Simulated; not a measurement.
## CaMg2: how the energy converges with the cutoff

CaMg2, P1, a = 6.622 Å, b = 6.561 Å, c = 6.524 Å, α, β, γ = 147.2°, 146.9°, 47.4°. The program: PBE, PAW, cutoff varied, Γ-centred 8×8×12 mesh on 3 atoms, Gaussian smearing 0.10 eV; no spin polarisation. Single points at one geometry with displaced atoms, the cutoff alone changed; ΔE is the energy at zero smearing over the run at 420 eV. The runs up to 350 eV lie under the cutoff recommended for these PAW datasets.

```
cutoff (eV)  ΔE (meV/atom)
        200              ?
        250         193.56
        300          17.55
        350           0.96
```

Question: Assume ΔE falls exponentially with the cutoff, fit y = ln ΔE against x, the cutoff in eV, to the other rows, and predict the missing value.

Answer: y = 5.266, 2.865, -0.041. Means x = 300.0, y = 2.6967; Σ(Δx)² = 5000, ΣΔxΔy = -265.4; the slope is their ratio. y = 18.62 − 0.05307 x, a factor of ten per 43 eV. At 200 eV this gives ΔE = 2998.90 meV/atom. The run gave 1647.17, a ratio of 1.82. Between neighbouring rows the decay runs from a factor of ten per 40 eV to one per 54 eV, so one exponential is only a rough guide.

Cost: 5 of the runs behind this (PBE single point; inputs of 3 atoms) took 7.5 to 18 s of wall time each (median 10 s), on 2 threads (processor not recorded). The program was a development build.
